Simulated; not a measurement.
**VCoNiPd under changes of volume**

One of the cells (12.639 Å³/atom); the others are scaled copies at fixed shape and fractional positions:

```
Pd Ni Co V
1.0
     1.31667    0.76018    8.41834
    -1.31667    0.76018    8.41834
     0.00000   -1.52035    8.41834
Pd Ni Co V
1 1 1 1
Cartesian
  0.0000 0.0000 12.6324
  0.0000 0.0000 6.4288
  0.0000 0.0000 25.2395
  0.0000 0.0000 18.8369
```

The cell comes from a database or a generator and needn't be the stable form of this composition.

- Program: an electronic-structure code
- Functional: PBE
- Potentials or basis: built-in PAW
- Cutoff: 420 eV (not typed: the program's choice for these potentials)
- k mesh: 12 × 12 × 12
- Occupations: fermi-dirac, width 0.05 eV
- Spin: collinear spin, ferromagnetic start
- Starting moments: [0.0, 1.0, 2.0, 2.0] μB

| volume (Å³/atom) | energy over the lowest point (meV/atom) | pressure (GPa) | moment (μB per cell) | largest force (eV/Å) |
| --- | --- | --- | --- | --- |
| 11.881 | 29.88 | 13.6 | 1.11 | 0.159 |
| 12.133 | 12.72 | 8.5 | 1.18 | 0.122 |
| 12.386 | 3.03 | 4.1 | 1.24 | 0.085 |
| 12.639 | 0.00 | 0.1 | 1.30 | 0.059 |
| 12.892 | 2.90 | -3.4 | 1.37 | 0.081 |
| 13.144 | ? | ? | ? | ? |
| 13.397 | 23.80 | -9.2 | 1.54 | 0.154 |

Question: What does the run at 13.144 Å³/atom give?

Answer: Energy over the lowest point 11.06 meV/atom; pressure -6.5 GPa; moment 1.44 μB per cell; largest force 0.115 eV/Å.

Worked out: A Birch-Murnaghan fit of order 3 (a polynomial in V^(-2/3)) to the other rows has its minimum at 12.64 Å³/atom with B0 = V·E''(V) = 187 GPa and B' = 5.0 at fixed shape and positions, which overstates the stiffness. It gives 11.01 meV/atom at 13.144 Å³/atom, against the run's 11.06, and -dE/dV = -6.7 GPa, against -6.5. A parabola through the other rows of the moment, of slope 0.32 μB per Å³/atom there, gives 1.45 μB, against the run's 1.44.

Energies are extrapolated to zero smearing.

Caveats: the starting moments weren't kept.

Cost: 7 timed runs behind this (PBE single point; inputs of 4 atoms) took 39 to 56 s of wall time each (median 41 s), on 2 threads of Intel Xeon Gold 6455B (Sapphire Rapids). Launch command: `dft run input.yaml --threads 2 --pin off --max-ram 5120MiB --backend cpu --events-out ev --progress --plain --runs-dir out`. The hosts were shared, so the times are rough. The program was a development build.
